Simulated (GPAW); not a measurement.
The system is ZnO (zincite).

```
Zn O
1.0
     3.24931    0.00000    0.00000
    -1.62465    2.81398    0.00000
     0.00000    0.00000    5.20571
Zn O
2 2
Cartesian
  1.6247 0.9380 0.0000
  0.0000 1.8760 2.6029
  0.0000 1.8760 4.5759
  1.6247 0.9380 1.9730
```

* Program: GPAW 26.7.0
* Task: relaxation of cell and atoms
* Functional: PBEsol
* Dispersion: D3
* Potentials or basis: PAW data sets generated in the run's folder for this functional
* Cutoff: 800 eV
* Basis: pw
* k mesh: 6 × 6 × 3
* Occupations: fermi-dirac, width 0.05 eV
* Spin: no spin polarisation

At the start: pressure -3.0 GPa; volume 11.90 Å³/atom.

**Question.** Where does the relaxation end?

**Answer.** Over 4 steps the energy falls by 2.4 meV/atom and the volume is 11.66 Å³/atom (-2.0 %); space group P6_3mc (No. 186, to 0.05 Å).

Step by step:
```csv
step,energy change (eV),largest force (eV/Å),pressure (GPa),volume (Å³)
1,0.0000,0.0646,-2.97,47.60
2,-0.0022,0.0495,-2.66,47.49
3,-0.0094,0.0531,-0.22,46.66
4,-0.0096,0.0423,-0.22,46.66
```

Final structure:
```cif
data_structure
_symmetry_space_group_name_H-M 'P 1'
_symmetry_Int_Tables_number 1
_cell_length_a 3.2243
_cell_length_b 3.2243
_cell_length_c 5.1824
_cell_angle_alpha 90.000
_cell_angle_beta 90.000
_cell_angle_gamma 120.000
_cell_volume 46.66
loop_
_atom_site_label
_atom_site_type_symbol
_atom_site_fract_x
_atom_site_fract_y
_atom_site_fract_z
_atom_site_occupancy
Zn1 Zn 0.66667 0.33333 0.99884 1
Zn2 Zn 0.33333 0.66667 0.49884 1
O1 O 0.33333 0.66667 0.88016 1
O2 O 0.66667 0.33333 0.38016 1
```

Caveat: the k mesh is coarse; the real-space grid changes only in steps as the cell moves.

Time and hardware: the PBEsol+D3 cell relaxation behind this (4 atoms in its input) took 51 s on one thread of Intel Xeon 6975P-C (Granite Rapids). The host was shared, so the time is rough.
